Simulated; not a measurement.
**YSb: how the free axis answers a strain**

YSb, Fm-3m, a = 6.204 Å. The structure is a COD entry; whether it is the stable form wasn't checked. The program: PBE, PAW, 420 eV, Γ-centred 10×10×8 mesh on 4 atoms, Gaussian smearing 0.10 eV; no spin polarisation. Series: biaxial strain in the a-b plane, c and atoms relaxed; x is the strain in per cent. The axes a, b, c are those of the computed cell (4.387, 4.387, 6.204 Å), along [1 1 0], [-1 1 0], [0 0 1] of the cell named above. y is the change of c in per cent of 6.204 Å.

| x (%) | y (%) |
| --- | --- |
| -6.0 | 1.54 |
| -4.0 | 1.03 |
| -2.0 | 0.51 |
| 0.0 | 0.00 |
| 2.0 | -0.50 |
| 4.0 | -0.96 |
| 6.0 | ? |

Problem. Fit y = c1 x + c2 x² to the other rows, say what c1 measures, and predict the missing y.

Solution. Least squares on the rows shown. y = −0.2483 x + 0.001611 x². With no stress along c, c1 = −2C12/C11 = -0.248. At x = 6.0 the fit asked for gives -1.43 %. The run gave -1.40 %, so the fit is 0.03 % too low, a small miss on the scale of the series.

Wall times with 4 atoms in the input, where recorded: PBE single point, 8.8 s; PBE cell relaxation (6 runs), 64 to 90 s each. They ran on one thread (processor not recorded). This isn't a like-for-like benchmark. The program was a development build.
